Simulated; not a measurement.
**Deforming CdTe**

```yaml
crystal:
  lattice:
    - [4.63327, 0.00000, 0.00000]
    - [-2.31663, 4.01253, 0.00000]
    - [0.00000, 0.00000, 7.60243]
  atoms:
    - { symbol: Cd, position: [0.33333, 0.66667, 0.00036] }
    - { symbol: Cd, position: [0.66667, 0.33333, 0.50036] }
    - { symbol: Te, position: [0.33333, 0.66667, 0.37464] }
    - { symbol: Te, position: [0.66667, 0.33333, 0.87464] }
```

Atom numbers follow the list: Cd1, Cd2, Te3, Te4.

Structure from Materials Project entry mp-12779 (possibly hypothetical), not relaxed further.

Spin–orbit coupling is left out, though it moves levels of the heavy atoms by tenths of an eV or more.

The calculation used an electronic-structure code, DFT, PBE, all-electron PAW with datasets made for the crystal, scalar-relativistic.

Numerical set-up: a Γ-centred 8×8×4 k mesh, Fermi–Dirac smearing of 0.01 eV, cutoff 240 eV (chosen by the program for this cell), no spin polarisation.

The unchanged cell is at 0.98 GPa.

x, y and z are the Cartesian axes of the cell as listed; fractional coordinates follow a strain, and an engineering shear is twice the off-diagonal strain component.

Vzz stands for the principal value of largest size of the field-gradient tensor, whatever its axis.

No spin–orbit coupling: at heavy atoms the gradients can be off by tens of per cent for that reason.

With this change (equal xy, yz and zx engineering shear strains of -3 %), what becomes of the energy and stress and forces and field gradients and gap?

Energy change +6 meV/atom; stress change (xx, yy, zz, yz, xz, xy) 0.11, 0.08, 0.04, 0.51, 0.51, 0.82 GPa, compression positive; change of the force on Te4 (-0.293, -0.119, -0.021) eV/Å; Vzz in 10²¹ V/m²: Cd1 0.07 → -2.19 (η = 0.73), Cd2 0.07 → 1.47 (η = 0.43), Te3 0.81 → -3.12 (η = 0.30), Te4 0.81 → -1.96 (η = 0.50); gap on the k mesh 0.69 → 0.63 eV.

With this change (equal xy, yz and zx engineering shear strains of -1 %), what becomes of the energy and stress and forces and field gradients and gap?

Energy change under 1 meV/atom; stress change (xx, yy, zz, yz, xz, xy) 0.01, 0.01, 0.00, 0.17, 0.17, 0.27 GPa, compression positive; change of the force on Te4 (-0.091, -0.035, -0.002) eV/Å; Vzz in 10²¹ V/m²: Cd1 0.07 → -0.75 (η = 0.66), Cd2 0.07 → 0.49 (η = 0.53), Te3 0.81 → -1.18 (η = 0.83), Te4 0.81 → 0.93 (η = 0.76); gap on the k mesh 0.69 → 0.67 eV.

With equal xy, yz and zx engineering shear strains of +2 %: energy change +3 meV/atom; stress change (xx, yy, zz, yz, xz, xy) 0.04, 0.03, 0.02, -0.33, -0.33, -0.53 GPa, compression positive; change of the force on Te4 (0.167, 0.058, -0.009) eV/Å; Vzz in 10²¹ V/m²: Cd1 0.07 → 1.43 (η = 0.91), Cd2 0.07 → -0.99 (η = 0.31), Te3 0.81 → 2.19 (η = 0.30), Te4 0.81 → 1.39 (η = 0.43); gap on the k mesh 0.69 → 0.66 eV.

With this change (equal xy, yz and zx engineering shear strains of -2 %), what becomes of the energy and stress and forces and field gradients and gap?

Energy change +3 meV/atom; stress change (xx, yy, zz, yz, xz, xy) 0.05, 0.03, 0.02, 0.34, 0.34, 0.54 GPa, compression positive; change of the force on Te4 (-0.189, -0.075, -0.009) eV/Å; Vzz in 10²¹ V/m²: Cd1 0.07 → -1.47 (η = 0.72), Cd2 0.07 → 0.98 (η = 0.46), Te3 0.81 → -2.13 (η = 0.44), Te4 0.81 → -1.36 (η = 0.73); gap on the k mesh 0.69 → 0.65 eV.

With this change (equal xy, yz and zx engineering shear strains of +1 %), what becomes of the energy and stress and forces and field gradients and gap?

Energy change under 1 meV/atom; stress change (xx, yy, zz, yz, xz, xy) 0.01, 0.01, 0.00, -0.16, -0.16, -0.26 GPa, compression positive; change of the force on Te4 (0.086, 0.031, -0.002) eV/Å; Vzz in 10²¹ V/m²: Cd1 0.07 → 0.71 (η = 0.97), Cd2 0.07 → -0.50 (η = 0.24), Te3 0.81 → 1.27 (η = 0.44), Te4 0.81 → 0.98 (η = 0.43); gap on the k mesh 0.69 → 0.68 eV.

With this change (equal xy, yz and zx engineering shear strains of +3 %), what becomes of the energy and stress and forces and field gradients and gap?

Energy change +6 meV/atom; stress change (xx, yy, zz, yz, xz, xy) 0.10, 0.08, 0.04, -0.48, -0.48, -0.78 GPa, compression positive; change of the force on Te4 (0.244, 0.082, -0.020) eV/Å; Vzz in 10²¹ V/m²: Cd1 0.07 → 2.16 (η = 0.89), Cd2 0.07 → -1.47 (η = 0.34), Te3 0.81 → 3.20 (η = 0.22), Te4 0.81 → 1.88 (η = 0.39); gap on the k mesh 0.69 → 0.65 eV.

Run times: 7 timed runs behind this (inputs of 4 atoms) took 47 s to 2.3 min of wall time each (median 65 s), on one thread of Intel Xeon Platinum 8259CL (Skylake/Cascade Lake) or Intel Xeon Platinum 8488C (Sapphire Rapids). Launch command: `dft run input.yaml --threads 1 --pin off --max-ram 4096MiB --backend cpu --events-out ev --progress --plain --runs-dir out`. The hosts were shared with other jobs. The program was a development build.
